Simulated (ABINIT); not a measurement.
Crystal: HgTe.

```
CELL_PARAMETERS angstrom
4.65544 0.00000 0.00000
-2.32772 4.03173 0.00000
0.00000 0.00000 10.42319
ATOMIC_POSITIONS crystal
Hg 0.68386 0.00000 0.33333
Hg 0.00000 0.68386 0.66667
Hg 0.31614 0.31614 0.00000
Te 0.51443 0.00000 0.83333
Te 0.00000 0.51443 0.16667
Te 0.48557 0.48557 0.50000
```

Measurements of this composition are mostly on another form, of space group No. 216.

- Program: ABINIT 10.8.3 (patched build)
- Task: relaxation of cell and atoms
- Functional: PBE
- Potentials or basis: JTH PAW PBE v2.0
- Cutoff: 626 eV
- k mesh: 5 × 5 × 2
- Occupations: fermi-dirac, width 0.05 eV
- Spin: no spin polarisation

At the start: pressure 1.3 GPa; volume 32.61 Å³/atom.

Q: Where does the relaxation end?

A: Over 10 steps the energy falls by 4.5 meV/atom and the volume is 33.74 Å³/atom (+3.5 %); space group P3_121 (No. 152, to 0.05 Å).

The path:
```csv
step,energy change (eV),largest force (eV/Å),pressure (GPa),volume (Å³)
1,0.0000,0.2110,1.30,195.64
2,-0.0070,0.1720,1.09,196.41
3,-0.0242,0.0176,0.08,200.48
4,-0.0244,0.0268,0.03,200.73
5,-0.0246,0.0353,-0.02,201.05
6,-0.0251,0.0435,-0.10,201.61
7,-0.0259,0.0425,-0.15,202.28
8,-0.0266,0.0247,-0.12,202.73
9,-0.0269,0.0054,-0.05,202.64
10,-0.0269,0.0048,-0.01,202.46
```

Final structure:
```
Hg Te
1.0
     4.73593    0.00000    0.00000
    -2.36797    4.10144    0.00000
     0.00000    0.00000   10.42293
Hg Te
3 3
Direct
  0.68166 0.00000 0.33333
  0.00000 0.68166 0.66667
  0.31834 0.31834 0.00000
  0.51417 0.00000 0.83333
  0.00000 0.51417 0.16667
  0.48583 0.48583 0.50000
```

Cost: the PBE cell relaxation behind this (6 atoms in its input) took 8.2 min of wall time on 4 MPI ranks of Arm Neoverse V2. The command was `mpirun --bind-to none -np 4 abinit run.abi > log 2>&1`. The host was shared, so the time is rough.
